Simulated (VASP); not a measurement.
A calculation with VASP 6.6.1 of RbCu4Se3 (ASE script, structure by space group and Wyckoff sites):

Contents of run.py:

```python
from ase.calculators.vasp import Vasp
from ase.dft.bandgap import bandgap
from ase.spacegroup import crystal

atoms = crystal(
    ['Rb', 'Se', 'Se', 'Cu'],
    basis=[[0.0, 0.0, 0.5], [0.5, 0.5, 0.29031447], [0.0, 0.0, 0.0], [0.5, 0.0, 0.15615771]],
    spacegroup=123,
    setting=1,
    cellpar=[4.00914466, 4.00914466, 10.02417497, 90.0, 90.0, 90.0],
    primitive_cell=True,
)
calc = Vasp(
    directory='calc',
    xc='lda',
    pp='LDA',
    setups='recommended',
    prec='Accurate',
    encut=520,
    ediff=1e-07,
    ismear=0,
    sigma=0.05,
    lreal=False,
    lasph=True,
    nelm=100,
    algo='Fast',
    isif=2,
    lwave=False,
    lcharg=False,
    kpts=[7, 7, 3],
    gamma=True,
    nbands=46,
)
atoms.calc = calc

print('energy (eV):', atoms.get_potential_energy())
print('free energy (eV):', atoms.get_potential_energy(force_consistent=True))
print('forces (eV/A):')
print(atoms.get_forces())
print('stress (eV/A^3, Voigt):', atoms.get_stress())
print('Fermi level (eV):', calc.get_fermi_level())
gap, top, bottom = bandgap(calc)
print('band gap (eV):', gap, 'from (spin, k, band)', top, 'to', bottom)
```

Potentials or basis: VASP PAW LDA potentials, release 64 (Rb_sv, Se, Cu).

Launch:

```console
$ python run.py
```

The cell comes from a database or a generator and needn't be the stable form of this composition.

Problem. Write the same calculation in another form: native input, structure from a POSCAR.

Solution. As run:

Contents of INCAR:

```
PREC = Accurate
ENCUT = 520
EDIFF = 1E-6
ISMEAR = 0
SIGMA = 0.05
LREAL = F
LASPH = T
NELM = 80
ALGO = Normal
ISIF = 2
LWAVE = F
LCHARG = T
LELF = T
LVHAR = T
```

File KPOINTS:

```
Automatic mesh
0
Gamma
  7 7 3
```

The input POSCAR:

```
RbCu4Se3
1.0
    4.0091446600      0.0000000000      0.0000000000
    0.0000000000      4.0091446600      0.0000000000
    0.0000000000      0.0000000000     10.0241749700
Rb Se Cu
1 3 4
Cartesian
    0.0000000000      0.0000000000      5.0120874850
    2.0045723300      2.0045723300      2.9101630436
    2.0045723300      2.0045723300      7.1140119264
    0.0000000000      0.0000000000      0.0000000000
    2.0045723300      0.0000000000      1.5653522080
    0.0000000000      2.0045723300      1.5653522080
    2.0045723300      0.0000000000      8.4588227620
    0.0000000000      2.0045723300      8.4588227620
```

Potentials or basis: VASP PAW LDA potentials, release 64 (Rb_sv, Se, Cu).

The run is started by

```sh
$ cat potpaw_LDA.64/Rb_sv/POTCAR potpaw_LDA.64/Se/POTCAR potpaw_LDA.64/Cu/POTCAR > POTCAR
$ mpirun -np 1 vasp_std > vasp.out
```

Both were run:

|  | ASE script, structure by space group and Wyckoff sites | native input, structure from a POSCAR |
| --- | --- | --- |
| Pressure | -4.4 GPa | -4.4 GPa |
| Largest force | 0.308 eV/Å | 0.308 eV/Å |
| Band gap on the k mesh | none (metal or under the smearing width) | none (metal or under the smearing width) |

Keys that steer only the numerical path or the files written may differ.

Caveat: the run has no spin polarisation.

Of two timed runs behind this (LDA single point; inputs of 8 atoms), the shorter needed 2 min of wall time and the longer 4.1 min, on one MPI rank of Intel Xeon Platinum 8559C (Emerald Rapids). The hosts were shared with other jobs, which can slow a run.
